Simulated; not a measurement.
# NbRh: the effect of functional

The system is NbRh.

```
Rh Nb
1.0
     2.87940    0.00000    0.00000
     0.00000    2.87940    0.00000
     0.00000    0.00000    3.85912
Rh Nb
1 1
Direct
  0.50000 0.50000 0.50000
  0.00000 0.00000 0.00000
```

The cell isn't the ideal one: volume scaled by 1.04.

Alike in all runs:

| Item | Value |
| --- | --- |
| Program | unnamed code |
| Task | single point |
| Potentials or basis | built-in PAW |
| k mesh | 9 × 9 × 7 |
| Occupations | fermi-dirac, width 0.05 eV |
| Spin | no spin polarisation |

Task: One run gave: pressure -5.4 GPa. Which functional did it use?
A. LDA
B. PBEsol
C. r2SCAN

Result: C.

```csv
functional,cutoff,pressure (GPa)
LDA,420 eV (not typed: the program's choice for these potentials),-14.3
PBEsol,420 eV (not typed: the program's choice for these potentials),-9.6
r2SCAN,500 eV (not typed: the program's choice for these potentials),-5.4
```

Caveats: the PAW data sets come from PBE, with cores solved anew for the run's functional, which leaves a small shift of forces and pressure.

Runs at the PBE level aren't shown here.

Wall times with 2 atoms in the input: LDA single point, 1.4 s; PBEsol single point, 2 s; r2SCAN single point, 3.6 s. They ran on 2 threads of AMD EPYC (Zen 3). Each time covers all that its run computed. The hosts were shared, and the program was a development build.
